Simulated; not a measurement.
Computed with DFT PBE, scalar-relativistic, plane waves, PAW. All cells share a 420 eV cutoff and Γ-centred k meshes spaced at most about 0.3 Å⁻¹ (about 0.25 or finer for metals, 2π included). Spin is collinear in cells that carry moments; the others ran without spin or lost their moments.

These are static total energies at zero pressure.

Question: Order these relaxed structures of TiMn₂ by energy, lowest first, with the energy over the lowest of them.
A.
(opposed, unequal moments (Ti +0.6, Mn -2.6 μB))
```xyz
3
Lattice="-1.3268 2.1756 3.7143 1.3268 -2.1756 3.7143 1.3268 2.1756 -3.7143" Properties=species:S:1:pos:R:3 pbc="T T T"
Ti    0.0000    0.0000    3.7143
Mn    1.3268    0.0000    1.3893
Mn    0.0000    2.1756    2.3251
```

B.
(no moments)
```xyz
12
Lattice="4.7298 0.0000 0.0000 -2.3649 4.0962 0.0000 0.0000 0.0000 7.8139" Properties=species:S:1:pos:R:3 pbc="T T T"
Ti    0.0000    2.7308    3.4136
Ti    2.3649    1.3654    7.3205
Ti    2.3649    1.3654    4.4003
Ti    0.0000    2.7308    0.4934
Mn    1.1425    3.3904    5.8604
Mn    1.2224    0.7057    1.9535
Mn    3.5075    0.7057    1.9535
Mn    0.0000    1.4115    5.8604
Mn   -1.1425    3.3904    5.8604
Mn    2.3649    2.6847    1.9535
Mn    0.0000    0.0000    3.9069
Mn    0.0000    0.0000    0.0000
```

Answer: B (0 meV/atom), A (574 meV/atom). Forms: B hexagonal Laves (C14) type, P6_3/mmc; A Immm. Counting all near atoms (those within 1.25 times the shortest distance at each site; a plus sign parts nearer from farther groups): B has Ti 16, Mn 6+6; A has Ti 10, Mn 11. Origin: A, invented; B, reached from a cell as deposited in COD, among other starts. Shaken at random and relaxed again, B came back.

Another magnetic order may lie lower. Cells without such a test can be saddle points. Some types were kept out of the candidates beforehand, so the set may lack a known form.
